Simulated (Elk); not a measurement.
Wanted: the native input for an Elk 11.2.3 (patched build) run.

* Task: band structure
* Functional: TB-mBJ
* Potentials or basis: APW+lo
* rgkmax: 8
* k mesh: 8 × 8 × 8
* Occupations: fermi-dirac, width 0.05 eV
* Spin: no spin polarisation
* Band path: G-X-W-K-G-L-U-W-L-K
* Local orbitals added to the species files: ["S d"]
* tasks: [0, 21]
* Muffin-tin radii: Cd 2.6, S 2.2 bohr
* gmaxvr: 14
* lmaxapw: 9
* lmaxo: 8
* nrmtscf: 1.5
* nempty: 8
* epsengy: 1e-05
* maxscl: 120
* mixtype: 1
* beta0: 0.15
* metagga: yes

CdS:

```
CELL_PARAMETERS angstrom
0.00000 2.75324 2.75324
2.75324 0.00000 2.75324
2.75324 2.75324 0.00000
ATOMIC_POSITIONS crystal
Cd 0.00000 0.00000 0.00000
S 0.50000 0.50000 0.50000
```

Measurements of this composition are mostly on another form, of space group No. 186.

The input as run:

elk.in

```
tasks
  0
  21

xctype
  100 208 12

rgkmax
  8.0

gmaxvr
  14.0

lmaxapw
  9

lmaxo
  8

nrmtscf
  1.5

nempty
  8

epsengy
  1e-05

maxscl
  120

stype
  3

swidth
  0.001837466

mixtype
  1

beta0
  0.15

metagga
  .true.

plot1d
  10 80
  0.0 0.0 0.0
  0.5 0.0 0.5
  0.5 0.25 0.75
  0.375 0.375 0.75
  0.0 0.0 0.0
  0.5 0.5 0.5
  0.625 0.25 0.625
  0.5 0.25 0.75
  0.5 0.5 0.5
  0.375 0.375 0.75

sppath
  './'

avec
  0.00000000000 5.20287711427 5.20287711427
  5.20287711427 0.00000000000 5.20287711427
  5.20287711427 5.20287711427 0.00000000000

atoms
  2
  'Cd.in'
  1
  0.0000000000 0.0000000000 0.0000000000   0.000 0.000 0.000
  'S.in'
  1
  0.5000000000 0.5000000000 0.5000000000   0.000 0.000 0.000

ngridk
  8 8 8
```

Cd.in

```
 'Cd'                                       : spsymb
 'cadmium'                                  : spname
  -48.0000                                  : spzn
   204912.7176                              : spmass
  0.288675E-06    2.6000    41.8471    600    : rminsp, rmt, rmaxsp, nrmt
  15                                        : nstsp
   1   0   1   2.00000  T                   : nsp, lsp, ksp, occsp, spcore
   2   0   1   2.00000  T
   2   1   1   2.00000  T
   2   1   2   4.00000  T
   3   0   1   2.00000  T
   3   1   1   2.00000  T
   3   1   2   4.00000  T
   3   2   2   4.00000  T
   3   2   3   6.00000  T
   4   0   1   2.00000  T
   4   1   1   2.00000  F
   4   1   2   4.00000  F
   4   2   2   4.00000  F
   4   2   3   6.00000  F
   5   0   1   2.00000  F
   1                                        : apword
    0.1500   0  F                           : apwe0, apwdm, apwve
   0                                        : nlx
   5                                        : nlorb
   0   2                                    : lorbl, lorbord
    0.1500   0  F                           : lorbe0, lorbdm, lorbve
    0.1500   1  F
   1   2                                    : lorbl, lorbord
    0.1500   0  F                           : lorbe0, lorbdm, lorbve
    0.1500   1  F
   2   2                                    : lorbl, lorbord
    0.1500   0  F                           : lorbe0, lorbdm, lorbve
    0.1500   1  F
   1   2                                    : lorbl, lorbord
    0.1500   0  F                           : lorbe0, lorbdm, lorbve
   -2.3934   0  T
   2   2                                    : lorbl, lorbord
    0.1500   0  F                           : lorbe0, lorbdm, lorbve
   -0.4270   0  T
```

S.in

```
 'S'                                        : spsymb
 'sulphur'                                  : spname
  -16.0000                                  : spzn
   58450.91931                              : spmass
  0.500000E-06    2.2000    35.5775    400    : rminsp, rmt, rmaxsp, nrmt
   7                                        : nstsp
   1   0   1   2.00000  T                   : nsp, lsp, ksp, occsp, spcore
   2   0   1   2.00000  T
   2   1   1   2.00000  T
   2   1   2   4.00000  T
   3   0   1   2.00000  F
   3   1   1   2.00000  F
   3   1   2   2.00000  F
   1                                        : apword
    0.1500   0  F                           : apwe0, apwdm, apwve
   0                                        : nlx
  4    : nlorb
   0   2                                    : lorbl, lorbord
    0.1500   0  F                           : lorbe0, lorbdm, lorbve
    0.1500   1  F
   1   2                                    : lorbl, lorbord
    0.1500   0  F                           : lorbe0, lorbdm, lorbve
    0.1500   1  F
   0   2                                    : lorbl, lorbord
    0.1500   0  F                           : lorbe0, lorbdm, lorbve
   -0.6346   0  T
   2   2
    0.3000   0  F
    0.3000   1  F
```

Potentials or basis: APW+lo.

Command:

```sh
$ OMP_NUM_THREADS=2 elk
```

It gave:

```json
{"Band gap on the k mesh": "1.71 eV, indirect (least direct gap 2.99 eV)", "Band gap along the path": "1.70 eV, indirect (least direct gap 2.99 eV)"}
```

Caveat: this is a model potential without an energy functional, so only levels have meaning; some core charge leaks from the spheres.

Wall time 2.5 min on 2 threads of Arm Neoverse N1, on a shared host, peak memory 0.16 GiB.
